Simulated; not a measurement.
Theory: DFT PBE+D3(BJ), scalar-relativistic, plane waves, PAW. All cells share a 420 eV cutoff and Γ-centred k meshes spaced at most about 0.3 Å⁻¹ (about 0.25 or finer for metals, 2π included). No spin polarisation.

Temperature and zero-point effects are left out.

Compare these two cells of GaAs, each relaxed at this level.

A.

Space group P6_3/mmc (No. 194). a = 4.080 Å, b = 4.080 Å, c = 7.032 Å, α = 90.00°, β = 90.00°, γ = 120.00°
```csv
atom,site,symmetry,x,y,z
Ga,2b,-6m2,0.0000,0.0000,0.7500
As,2d,-6m2,0.3333,0.6667,0.7500
```

B.

Space group P-6m2 (No. 187). a = 4.073 Å, b = 4.073 Å, c = 4.376 Å, α = 90.00°, β = 90.00°, γ = 120.00°
```
atom  site  symmetry       x       y       z
  Ga    1e      -6m2  0.6667  0.3333  0.0000
  As    1a      -6m2  0.0000  0.0000  0.0000
```

Task: Which form is favoured at zero pressure, and by what margin per atom?

Result: A is lower, by 70 meV/atom. A has space group P6_3/mmc (No. 194), 25.3 Å³/atom and no gap on its mesh; B has space group P-6m2 (No. 187), 31.4 Å³/atom and no gap. Even the lower one lies +0.20 eV/atom against the reference forms of the elements (uncorrected), so neither is stable at this level. In A, Ga is surrounded by 3 As at 2.36 Å; As is surrounded by 3 Ga at 2.36 Å. In B, Ga has 3 As at 2.35 Å; As has 3 Ga at 2.35 Å. Both come from invented guesses. The lowest form computed isn't among them: it has the zinc blende type, space group F-43m (No. 216), 22.8 Å³/atom, is reached from a Materials Project cell and lies 0.51 eV/atom below the best shown.

Cells relaxed within their symmetry can be saddle points. Some structure types and database cells were kept out of the candidates from the start, so a known form may be missing.
